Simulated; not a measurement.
# WTeSe (TeWSe-type): one cell under locks on the spin (series 3), part 4 of 4

Aim: hold or release the moments of WTeSe (TeWSe-type) in several ways at one fixed cell, and compare the energies. Cell and atoms stay fixed.

DFT PBEsol+U (U_eff = 5 eV on W d), plane waves, PAW, no spin–orbit coupling unless a run says so. Earlier steps stand in the parts before.

### 5 Ferrimagnetic site moments held

input.yaml

```yaml
crystal:
  lattice:
    - [3.43710464, 0.0, 0.0]
    - [-1.71855232, 2.97661993, 0.0]
    - [0.0, 0.0, 24.47412973]
  atoms:
    - { symbol: Se, position: [0.6666666667, 0.3333333333, 0.083281] }
    - { symbol: Se, position: [0.6666666667, 0.3333333333, 0.217649] }
    - { symbol: Te, position: [0.3333333333, 0.6666666667, 0.527705] }
    - { symbol: Te, position: [0.3333333333, 0.6666666667, 0.375117] }
    - { symbol: W, position: [0.3333333333, 0.6666666667, 0.150433], spin: 2.0 }
    - { symbol: W, position: [0.6666666667, 0.3333333333, 0.451419], spin: -1.0 }
basis:
  ecutwfc: 420
  ecutrho_ratio: 4
kpoints:
  mp_grid: { grid: [6, 6, 1] }
hamiltonian:
  xc: pbesol
  hubbard:
    sites: [{ site: 4, l: d, u_eff: 5.0 }, { site: 5, l: d, u_eff: 5.0 }]
scf:
  occupations: { method: gaussian, width: 0.05 }
  lower_state_search: "off"
  max_iter: 150
output:
  forces: true
  stress: true
  eigenvalues: true
  populations: true
  hubbard: { sites: [{ site: 4, l: d }, { site: 5, l: d }] }
magnetization:
  spin_polarized: true
  spin_locking: { lock_spins: true }
```

The lock stays on to the end, so the result is a constrained state.

On the command line:

```
$ dft run input.yaml --threads 4 --pin off --max-ram 6144MiB --backend cpu --events-out ev --progress --plain --runs-dir out
```

Log:

```text
Warning: output.stress: scf.convergence.dr2_threshold = 1e-7 eV (the SCF's general default) is looser than the 6e-10 eV advised for a printed stress (1e-10 eV for each atom of the cell: 6). What an SCF threshold leaves in a stress goes as its square root, and in the free energy as the threshold itself, and one threshold admits the most on a small cell: of the crystals measured, under no hybrid functional and no lock of the moments, on runs that ended without the residual-converged pass, on stresses that held no estimate of that error, the worst erred by over 100 MPa in a component at 1e-7 eV an atom and by under 5 at 1e-10. Set scf.convergence.dr2_threshold to 6e-10 eV or tighter. The threshold is an SCF's pass mark: one that does not reach it within its budget of iterations ends unconverged, or closes short of it on a stop that the run arms, and scf.convergence.dr2_threshold's page says what that costs each kind of run
Warning: output.stress: the lock of the moments that magnetization.spin_locking holds to the close lets an SCF meet its threshold on dr2 anywhere within the lock's freeze window, and the stress can move with the moments there: no threshold on dr2 bounds that. The window is the square root of the freeze energy over magnetization.spin_locking.lambda. Set magnetization.spin_locking.freeze_energy_tol to 1e-7 of magnetization.spin_locking.lambda or tighter (1e-7 eV at magnetization.spin_locking.lambda's default), and hold the SCF's own gates tight with it: the threshold on dr2 and, on a non-collinear run, whose gate on the magnetisation can be let go, scf.convergence.magnetization_residual_energy_tol, under 2e-7 eV over the cell's volume in cubic angstroms (a run under these bars is not thereby shown to hold its stress)
Warning: RAYON_NUM_THREADS=4 ignored (pool sized by the plan → 4); use --threads N
Se: projections on atomic orbitals take those of the free atom [Ar] 3d10 4s2 4p4, of charge +0.00 (hamiltonian.pseudopotentials.projection_atoms); the dataset's partial waves leave at most 2.3e-6 of an orbital's norm unspanned inside its sphere
Te: projections on atomic orbitals take those of the free atom [Kr] 4d10 5s2 5p4, of charge +0.00 (hamiltonian.pseudopotentials.projection_atoms); the dataset's partial waves leave at most 7.8e-6 of an orbital's norm unspanned inside its sphere
W: projections on atomic orbitals take those of the free atom [Kr 4d10 4f14] 5s2 5p6 5d4 6s2, of charge +0.00 (hamiltonian.pseudopotentials.projection_atoms); the dataset's partial waves leave at most 6.5e-5 of an orbital's norm unspanned inside its sphere
Engine: dft, aarch64-unknown-linux-gnu
Pseudopotentials: kind: paw
Pseudopotential: Se, paw, valence charge 16, recommended cutoff 420 eV (normal), Se.paw
Pseudopotential: Te, paw, valence charge 16, recommended cutoff 420 eV (normal), Te.paw
Pseudopotential: W, paw, valence charge 14, recommended cutoff 420 eV (normal), W.paw
Functional definition: PBEsol
  exchange = pbesol_x
  correlation = pbesol_c
Crystal: 6 atoms, lattice volume = 250.394 Å³
Basis set: ecut = 420 eV, 4869 PW (Γ), exchange–correlation on 48×48×360 points (8 copies of the dense FFT grid, shifted against one another)
Bands: 57, of which v1, the nominal top of the filled ones, is band 46 counted from 1 (45 counted from 0)
Symmetry: 6 space group operations
Space group: P3m1 (ITA 156), of the structure as read, at distance tolerance 6.3e-5 Å
Magnetic group: BNS 156.49 (UNI 1279), of the structure as read, at distance tolerance 6.3e-5 Å
k-points: 7 of 36 (time reversal used)
Non-local potential: Se, projectors of the file, l = 0: 2, l = 1: 2, l = 2: 3, l = 3: 1
Non-local potential: Te, projectors of the file, l = 0: 2, l = 1: 2, l = 2: 2, l = 3: 2
Non-local potential: W, projectors of the file, l = 0: 3, l = 1: 2, l = 2: 2, l = 3: 1
PAW form: soft (Blöchl's): semilocal exchange-correlation on the pseudo side does not see the compensation charge
PAW frozen core: Se, regenerated for the run's functional, and the local potential with it (the file was generated under x = pbe(κ = 0.804, μ = 0.2195149727645171), c = pbe(β = 0.06672455060314922))
PAW frozen core: Te, regenerated for the run's functional, and the local potential with it (the file was generated under x = pbe(κ = 0.804, μ = 0.2195149727645171), c = pbe(β = 0.06672455060314922))
PAW frozen core: W, regenerated for the run's functional, and the local potential with it (the file was generated under x = pbe(κ = 0.804, μ = 0.2195149727645171), c = pbe(β = 0.06672455060314922))
PAW one-centre angular grid: Se, 590 points (default); XC on 64 Gauss nodes
PAW one-centre angular grid: Te, 590 points (default); XC on 64 Gauss nodes
PAW one-centre angular grid: W, 590 points (default); XC on 64 Gauss nodes
Starting moments: Σ|m| = 3 μB on 2 of 6 sites
Initial wavefunctions: pseudopotential atomic-orbital guess
Functional: x = pbesol(κ = 0.804, μ = 0.12345679012345678), c = pbesol(β = 0.046)
iter 1 solved again at ethr=2.77e-3 eV; its pass at ethr=3.10e-3 eV (dr2=2.55e0 eV) is discarded
SCF iter   1: F=-45151.701532 eV  HF=-45152.512534 eV  |F-HF|=8.11e-1  |Δ(HF+E_count)|=         —  Δρ=1.96e-2 (↑1.79e-2 ↓1.96e-2)  dr2=2.58e0  dr2_m=5.40e-1  M=1.389 μB ∫|m|=3.942 μB  β_m=0.30  ethr=2.77e-3  ⟨swp⟩=1.3  Hψ=4244  notcnv=0
preconditioner: auto → none  [metal: Δε(μ)=0.046 eV  Ē_g=8.722 eV  σ=0.050 eV  W_gap=0.47  n_scr=58 (ndim 8)  ℏωp=14.1 eV  f_vac=0.422  D(μ)=3.05/eV (n_scr^D=10)]
SCF iter   2: F=-45127.402775 eV  HF=-45153.245227 eV  |F-HF|=2.58e1  |Δ(HF+E_count)|=   7.33e-1  Δρ=1.93e-2 (↑1.93e-2 ↓1.57e-2)  dr2=2.73e1  dr2_m=3.28e-1  M=1.500 μB ∫|m|=4.608 μB  β_m=0.23  ethr=2.77e-3  ⟨swp⟩=3.2  Hψ=1879  notcnv=0  defer=34  recentre
preconditioner: auto → Resta (q_TF=auto, 2.309 Å⁻¹)  ε∞=3.6  [insulator: Δε(μ)=0.183 eV  Ē_g=8.693 eV  σ=0.050 eV  W_gap=0.99  n_scr=58 (ndim 8)  ℏωp=14.1 eV  f_vac=0.428  D(μ)=0.17/eV (n_scr^D=2)  ε∞_Penn≈3.6  vacuum switching on, ρ_ref=5.5e-3 e/Å³]
spin=Collinear: Resta preconditioning applied to the charge; magnetization (m = ρ↑ − ρ↓) channel mixes plain (no charge-response kernel on spin).
SCF iter   3: F=-45138.004735 eV  HF=-45152.964459 eV  |F-HF|=1.50e1  |Δ(HF+E_count)|=   2.81e-1  Δρ=1.55e-2 (↑1.55e-2 ↓1.50e-2)  dr2=1.63e1  dr2_m=3.04e-1  M=0.849 μB ∫|m|=4.246 μB  β_m=0.11  ethr=2.77e-3  ⟨swp⟩=3.1  Hψ=1218  notcnv=0  defer=53
SCF iter   4: F=-45152.984713 eV  HF=-45152.700853 eV  |F-HF|=2.84e-1  |Δ(HF+E_count)|=   2.64e-1  Δρ=1.23e-2 (↑1.04e-2 ↓1.23e-2)  dr2=3.95e-1  dr2_m=2.20e-1  M=1.829 μB ∫|m|=4.309 μB  β_m=0.11  ethr=2.77e-3  ⟨swp⟩=2.3  Hψ=1029  notcnv=0  defer=40
SCF iter   5: F=-45152.906314 eV  HF=-45152.961866 eV  |F-HF|=5.56e-2  |Δ(HF+E_count)|=   2.61e-1  Δρ=7.36e-3 (↑6.96e-3 ↓7.36e-3)  dr2=3.79e-1  dr2_m=9.00e-2  M=1.988 μB ∫|m|=4.552 μB  β_m=0.22  ethr=4.29e-4  ⟨swp⟩=2.4  Hψ=1195  notcnv=0  defer=58
SCF iter   6: F=-45153.149848 eV  HF=-45153.183418 eV  |F-HF|=3.36e-2  |Δ(HF+E_count)|=   2.22e-1  Δρ=3.14e-3 (↑1.90e-3 ↓3.14e-3)  dr2=6.65e-2  dr2_m=6.71e-3  M=1.892 μB ∫|m|=4.784 μB  β_m=0.32  ethr=4.12e-4  ⟨swp⟩=2.4  Hψ=1193  notcnv=0  defer=58
SCF iter   7: F=-45153.138456 eV  HF=-45153.162036 eV  |F-HF|=2.36e-2  |Δ(HF+E_count)|=   2.14e-2  Δρ=1.21e-3 (↑1.21e-3 ↓1.02e-3)  dr2=3.53e-2  dr2_m=2.00e-3  M=1.955 μB ∫|m|=4.725 μB  β_m=0.33  ethr=7.23e-5  ⟨swp⟩=2.2  Hψ=1270  notcnv=0  defer=66
SCF iter   8: F=-45153.159931 eV  HF=-45153.159956 eV  |F-HF|=2.49e-5  |Δ(HF+E_count)|=   2.08e-3  Δρ=7.69e-4 (↑7.69e-4 ↓5.96e-4)  dr2=4.67e-3  dr2_m=8.29e-4  M=1.946 μB ∫|m|=4.734 μB  β_m=0.52  ethr=3.83e-5  ⟨swp⟩=2.0  Hψ=914  notcnv=0  defer=66
SCF iter   9: F=-45153.134644 eV  HF=-45153.157888 eV  |F-HF|=2.32e-2  |Δ(HF+E_count)|=   2.07e-3  Δρ=7.48e-4 (↑5.63e-4 ↓7.48e-4)  dr2=2.69e-2  dr2_m=6.16e-4  M=1.985 μB ∫|m|=4.722 μB  β_m=0.76  ethr=5.08e-6  ⟨swp⟩=2.0  Hψ=1063  notcnv=0  defer=66  recentre
[... 14 lines left out ...]
Constraint outer step 1 at iter 23: max|Δm| = 2.89e-1 μB  λ_eff = 1.000 eV/μB²  [c0 t1: gradient δμ = +5.779e-1 eV/μB]
[... 16 lines left out ...]
Constraint outer step 2 at iter 38: max|Δm| = 8.96e-2 μB  λ_eff = 1.000 eV/μB²  [c0 t0: secant δμ = -3.339e-1 eV/μB]
[... 57 lines left out ...]
Constraint outer step 3 at iter 94: max|Δm| = 4.57e-2 μB  λ_eff = 1.000 eV/μB²  [c0 t1: forced δμ = -9.131e-2 eV/μB]
[... 14 lines left out ...]
Constraint outer step 4 at iter 107: max|Δm| = 1.25e-2 μB  λ_eff = 1.000 eV/μB²  [c0 t1: gradient δμ = -2.497e-2 eV/μB]
[... 16 lines left out ...]
Constraint outer step 5 at iter 122: max|Δm| = 1.52e-2 μB  λ_eff = 1.000 eV/μB²  [c0 t1: secant δμ = +1.373e-2 eV/μB]
[... 9 lines left out ...]
SCF iter 131: F=-45152.886699 eV  HF=-45152.887363 eV  |F-HF|=6.64e-4  |Δ(HF+E_count)|=   2.56e-3  Δρ=8.69e-5 (↑8.69e-5 ↓1.99e-5)  dr2=6.88e-4  dr2_m=4.89e-6  M=1.779 μB ∫|m|=5.669 μB  β_m=0.04  ethr=2.59e-8  ⟨swp⟩=2.4  Hψ=1309  notcnv=0  defer=55  recentre
SCF iter 132: F=-45152.888808 eV  HF=-45152.888834 eV  |F-HF|=2.62e-5  |Δ(HF+E_count)|=   1.47e-3  Δρ=3.34e-5 (↑3.34e-5 ↓1.91e-5)  dr2=3.08e-5  dr2_m=9.73e-7  M=1.785 μB ∫|m|=5.668 μB  β_m=0.33  ethr=2.59e-8  ⟨swp⟩=2.0  Hψ=1058  notcnv=0  defer=55
SCF iter 133: F=-45152.882649 eV  HF=-45152.882660 eV  |F-HF|=1.13e-5  |Δ(HF+E_count)|=   6.17e-3  Δρ=2.40e-5 (↑2.40e-5 ↓2.19e-5)  dr2=1.48e-5  dr2_m=9.16e-7  M=1.754 μB ∫|m|=5.662 μB  β_m=0.45  ethr=2.59e-8  ⟨swp⟩=3.0  Hψ=1593  notcnv=0  defer=55
SCF iter 134: F=-45152.883080 eV  HF=-45152.883091 eV  |F-HF|=1.08e-5  |Δ(HF+E_count)|=   4.30e-4  Δρ=1.64e-5 (↑1.64e-5 ↓1.21e-5)  dr2=1.23e-5  dr2_m=2.89e-7  M=1.754 μB ∫|m|=5.663 μB  β_m=0.65  ethr=1.61e-8  ⟨swp⟩=1.3  Hψ=740  notcnv=0  defer=55
SCF iter 135: F=-45152.882510 eV  HF=-45152.882518 eV  |F-HF|=7.91e-6  |Δ(HF+E_count)|=   5.73e-4  Δρ=1.12e-5 (↑1.11e-5 ↓1.12e-5)  dr2=8.68e-6  dr2_m=1.95e-7  M=1.749 μB ∫|m|=5.661 μB  β_m=0.51  ethr=1.34e-8  ⟨swp⟩=2.0  Hψ=1063  notcnv=0  defer=55
SCF iter 136: F=-45152.882062 eV  HF=-45152.882062 eV  |F-HF|=5.76e-7  |Δ(HF+E_count)|=   4.56e-4  Δρ=8.37e-6 (↑7.08e-6 ↓8.37e-6)  dr2=9.84e-7  dr2_m=9.93e-8  M=1.746 μB ∫|m|=5.660 μB  β_m=0.58  ethr=9.44e-9  ⟨swp⟩=2.0  Hψ=935  notcnv=0  defer=55
SCF iter 137: F=-45152.881725 eV  HF=-45152.881725 eV  |F-HF|=2.82e-7  |Δ(HF+E_count)|=   3.37e-4  Δρ=4.94e-6 (↑4.93e-6 ↓4.94e-6)  dr2=4.46e-7  dr2_m=4.12e-8  M=1.743 μB ∫|m|=5.660 μB  β_m=0.56  ethr=1.07e-9  ⟨swp⟩=3.1  Hψ=1317  notcnv=0  defer=55
SCF iter 138: F=-45152.881260 eV  HF=-45152.881261 eV  |F-HF|=3.76e-7  |Δ(HF+E_count)|=   4.64e-4  Δρ=2.50e-6 (↑2.50e-6 ↓2.00e-6)  dr2=4.18e-7  dr2_m=5.61e-9  M=1.740 μB ∫|m|=5.659 μB  β_m=0.72  ethr=4.85e-10  ⟨swp⟩=3.0  Hψ=1573  notcnv=0  defer=55
SCF iter 139: F=-45152.881149 eV  HF=-45152.881149 eV  |F-HF|=8.21e-9  |Δ(HF+E_count)|=   1.12e-4  Δρ=7.36e-7 (↑7.36e-7 ↓5.76e-7)  dr2=1.19e-8  dr2_m=8.02e-10  M=1.739 μB ∫|m|=5.659 μB  β_m=0.86  ethr=1.09e-10  ⟨swp⟩=11.0  Hψ=3609  notcnv=0
SCF iter 140: F=-45152.881136 eV  HF=-45152.881136 eV  |F-HF|=2.09e-9  |Δ(HF+E_count)|=   1.30e-5  Δρ=4.70e-7 (↑4.70e-7 ↓4.25e-7)  dr2=3.68e-9  dr2_m=4.17e-10  M=1.739 μB ∫|m|=5.659 μB  ethr=1.30e-11  ⟨swp⟩=2.2  Hψ=2179  notcnv=0
SCF 1 converged in 140 iterations: F = -45152.881136 eV  dr2 = 3.68e-9
this state was not tested for a lower state beside it, because a magnetisation constraint still acts at the end of the SCF (magnetization_constraint; see scf.lower_state_search)
SCF converged after 140 iterations
Magnetization: 1.7388 μB (46.8694 up, 45.1306 down)
Absolute magnetization: 5.6241 μB (∫|ρ↑−ρ↓|, with the PAW one-centre terms)
Spin contamination: 1.1532 ħ² per cell (⟨S²⟩ above its minimum at these occupations)
Per-site moments (μB) at R_I (Å): [(-0.2886020783807153, 1.0628536849426533), (-0.2819782535659781, 1.0632659253466246), (0.2542659388054946, 1.1239175510316775), (0.2522831159402804, 1.1240282432140567), (2.0005397221713466, 1.0628536849426533), (-1.0082467558585986, 1.1239175510316775)]
--- Magnetisation constraints (ε_frz = 1.0e-4 eV) ---
  site  kind      target   achieved (μB)  |Δ|max (μB)  g (eV/μB)  λ_eff  esc  ok   flags
  4     per_site  +2.0000  +2.0005        5.40e-4      -6.69e-1   1.000  0    yes
  5     per_site  -1.0000  -1.0082        8.25e-3      +7.19e-1   1.000  0    yes
Free energy (F): -45152.881136 eV
Harris-Foulkes:  -45152.881136 eV  (|F-HF|=2.09e-9)
Internal energy: -45152.870488 eV  (E = F + TS)
E sigma→0 (E₀):  -45152.875812 eV
Entropy (-TS):   -0.010648 eV (-1.775 meV/atom)
Fermi energy:    5.062883 eV
--- Per-component energies (eV) ---
  E_band       = -2187.241452
  E_kinetic    = 1510.643767
  E_local      = -68462.003975  (includes V_loc(G=0)·N_el)
  E_nonlocal   = -1788.610332
  E_hartree    = 34014.239257
  E_xc         = -985.738673
  E_vxc        = -884.287834  (∫ρ·V_xc dr)
  E_hubbard    = 9.480005  (on-site DFT+U / exact-exchange correction)
  E_vhub       = -6.043995  (the Hubbard potential's part of the band-sum identity)
  E_paw        = -29780.396136  (= ΣΔE_a)
  E_vpaw       = -583.356958  (= ΣTr[D̂ρ^β])
  E_aug_tail   = -0.001682  (compensation charges beyond the density's cutoff)
  E_constr_dc  = -2.062010  (∫m·b dr)
  E_ewald      = 20326.307175
  E_core_change = 3.210116  (= ΣΔE_core)
  E_smearing   = -0.010648  (= −TS)
  E_closure    = -0.000010  (closes the sum)
  E_penalty    = -0.006345  (constraint; not in F)
  Σ components = -45152.881136   (vs F -45152.881136, Δ=0.00e0)
--- Forces (eV/Å), atoms counted from 1 ---
  atom   1  Se    -0.00000000     0.00000000    -0.52757617
  atom   2  Se     0.00000000     0.00000000     0.65616022
  atom   3  Te     0.00000000    -0.00000000     0.01106097
  atom   4  Te     0.00000000    -0.00000000    -0.09276235
  atom   5  W      0.00000000    -0.00000000    -0.04531300
  atom   6  W     -0.00000000     0.00000000    -0.00156780
  max |Σ_I F_I| component: 1.87e-6 eV/Å
--- Stress (GPa, compression-positive) ---
        3.834997       0.000000       0.000000
        0.000000       3.834997      -0.000000
        0.000000      -0.000000       0.974578
  P = ⅓ Tr σ = 2.8815 GPa (28.815 kbar)
--- Band table (eV; the first three rows and the last of 14) ---
  k-point 0 ↑: bands = ["-70.0830", "-67.9234", "-42.8228", "-42.8228", "-42.7992", "-42.7992", "-42.7885", "-42.7885", "-42.7877", "-42.7604", "-42.7604", "-42.7472", "-34.5649", "-34.4853", "-34.4853", "-32.3308", "-32.2083", "-32.2083", "-32.0763", "-32.0763", "-32.0451", "-32.0451", "-32.0163", "-32.0142", "-32.0142", "-31.9990", "-31.8255", "-31.8255", "-9.8222", "-8.8744", "-8.4334", "-7.8600", "-2.5605", "-1.2723", "-0.0321", "-0.0321", "1.8340", "2.3740", "2.3740", "2.5601", "2.9769", "4.0915", "4.2146", "4.2146", "4.9238", "4.9238", "6.8038", "6.8038", "6.8589", "6.8589", "8.1916", "8.3680", "8.3680", "8.6694", "8.6694", "8.7776", "9.5478"]
  k-point 1 ↑: bands = ["-70.0805", "-67.9218", "-42.8229", "-42.8222", "-42.7993", "-42.7992", "-42.7885", "-42.7878", "-42.7873", "-42.7606", "-42.7604", "-42.7469", "-34.5577", "-34.5240", "-34.4944", "-32.3761", "-32.2130", "-32.2120", "-32.0700", "-32.0654", "-32.0466", "-32.0453", "-32.0150", "-32.0128", "-31.9970", "-31.9770", "-31.8550", "-31.8231", "-9.4848", "-8.4381", "-8.2942", "-7.5313", "-2.0766", "-0.7644", "-0.5999", "0.4384", "1.3579", "1.8801", "1.9237", "2.2395", "2.6301", "3.3743", "3.7099", "4.2080", "4.2246", "4.3607", "5.6823", "6.2346", "6.2477", "7.2972", "7.3442", "7.9124", "8.1945", "8.8832", "9.2816", "9.5880", "10.1372"]
  k-point 2 ↑: bands = ["-70.0783", "-67.9181", "-42.8229", "-42.8209", "-42.7997", "-42.7993", "-42.7886", "-42.7866", "-42.7865", "-42.7610", "-42.7606", "-42.7462", "-34.5980", "-34.5432", "-34.5119", "-32.4413", "-32.2246", "-32.2233", "-32.0708", "-32.0582", "-32.0531", "-32.0405", "-32.0163", "-32.0110", "-31.9910", "-31.9066", "-31.8986", "-31.8196", "-8.7198", "-7.9814", "-7.2798", "-6.7004", "-1.8465", "-0.7038", "-0.1436", "0.2460", "0.5602", "0.5964", "1.2379", "1.3999", "1.6689", "2.6244", "2.8937", "3.2642", "4.0448", "4.4018", "4.8495", "5.1276", "6.7181", "7.0318", "8.0086", "8.2181", "8.2907", "9.3128", "9.5904", "9.8898", "10.4892"]
  k-point 6 ↓: bands = ["-69.8662", "-67.6600", "-42.8828", "-42.8824", "-42.8524", "-42.8522", "-42.8500", "-42.8497", "-42.8371", "-42.8148", "-42.8147", "-42.7980", "-34.2940", "-34.2908", "-34.2260", "-32.0020", "-32.0000", "-31.9852", "-31.9808", "-31.9675", "-31.9644", "-31.9411", "-31.9379", "-31.9345", "-31.9227", "-31.8883", "-31.8037", "-31.7803", "-7.9861", "-7.7174", "-5.9467", "-5.8529", "-0.8467", "-0.7331", "-0.0793", "-0.0243", "0.1053", "0.6365", "0.8111", "1.1432", "1.4420", "1.4557", "2.0591", "2.9750", "3.1104", "5.2622", "5.6761", "6.3678", "7.3967", "8.4160", "8.5868", "8.7704", "9.0734", "9.5217", "10.4722", "10.5690", "11.0231"]
Occupation matrices written to <dir>
--- Löwdin populations: 6 sites ---
  site symbol       q [e]    m [muB]
     0     Se     16.2225    -0.4627
     1     Se     16.2505    -0.4492
     2     Te     15.9181     0.4822
     3     Te     15.8920     0.4794
     4      W     13.3762     2.9068
     5      W     13.9120    -1.2924
  spilling = 0.004660 (of n_electrons = 92.000000)
--- Occupation matrices: 2 shells (run DFT+U table (all-electron-ortho-atomic); ε = 3.02e-3) ---
  W4 d_5D: site group C3v (3m)
  W4 d_5D up     Tr n = 3.7775  λ = 0.564 0.564 0.852 0.852 0.946  [2× xz 0.50 E(1.00) | 2× x2-y2 0.50 E(1.00) | z2 1.00 A1(1.00)]
  W4 d_5D dn     Tr n = 0.9707  λ = 0.081 0.141 0.141 0.304 0.304  [z2 1.00 A1(1.00) | 2× x2-y2 0.50 E(1.00) | 2× xz 0.50 E(1.00)]
  W5 d_5D: site group C3v (3m)
  W5 d_5D up     Tr n = 1.9869  λ = 0.329 0.329 0.381 0.381 0.567  [2× x2-y2 0.50 E(1.00) | 2× xz 0.50 E(1.00) | z2 1.00 A1(1.00)]
  W5 d_5D dn     Tr n = 3.2664  λ = 0.528 0.625 0.625 0.744 0.744  [z2 1.00 A1(1.00) | 2× xz 0.50 E(1.00) | 2× x2-y2 0.50 E(1.00)]
  Tr n, λ and their labels are of the run-group-symmetrised matrices; stabiliser: 6 of 12 elements of G0×{1,Θ} (closed), max defect 3.1e-15 at τ = 6.4e-4
```

Run time: 49 s. Hardware: 4 threads of Arm Neoverse V2, shared host; peak memory 0.8 GiB.

It ends with no gap, pressure 2.9 GPa, moments in spheres Se -0.29, -0.28; Te 0.25; W 2.00, -1.01 μB, largest force component 0.66 eV/Å, 6 symmetry operations imposed.

How the shells are filled (orbitals counted by the eigenvalues of the occupation matrices):

```csv
shell,channel,electrons,over 0.8,0.2 to 0.8,under 0.2
W 5d (atom 5),up,3.78,3,2,0
W 5d (atom 5),down,0.97,0,2,3
W 5d (atom 6),up,1.99,0,5,0
W 5d (atom 6),down,3.27,0,5,0
```

Spin moments on the atoms, as numbers (put along z; the direction is arbitrary without spin–orbit coupling):

```csv
atom,x (μB),y (μB),z (μB)
Se1,0.00,0.00,-0.29
Se2,0.00,0.00,-0.28
Te3,0.00,0.00,0.25
Te4,0.00,0.00,0.25
W5,0.00,0.00,2.00
W6,0.00,0.00,-1.01
```

### 6 All runs side by side

The summary covers parts 1 to 4.

Energies count from the lowest free state and have the smearing extrapolated to zero; for held moments they are taken at the target, with the constraint's term.

| start | energy (meV/atom) | gap (eV) | pressure (GPa) | largest moment (μB) | SCF cycles | time |
| --- | --- | --- | --- | --- | --- | --- |
| total moment locked at zero, no site moments, 0.00 μB per cell [held] | 0.0 | 0.16 | -2.5 | 0.00 | 13 | 4 s |
| no spin polarisation | 0.0 | 0.16 | -2.5 | 0.00 | 14 | 4.1 s |
| ferromagnetic start, free, default search (earlier series) | 0.0 | 0.15 | -2.5 | 0.00 | 68 | 69 s |
| antiferromagnetic directions held [held] | 145.1 | metal | 2.2 | 1.25 | 47 | 36 s |
| ferrimagnetic site moments held [held] | 161.6 | metal | 2.9 | 2.00 | 140 | 49 s |

The one free run gives the zero. So large a U on a 4d or 5d shell is far over usual values; moments found here can be its artefacts. Spin polarisation gains nothing here. The lowest state found need not be the ground state, and the geometry wasn't relaxed for any of them. Spin–orbit coupling is left out.
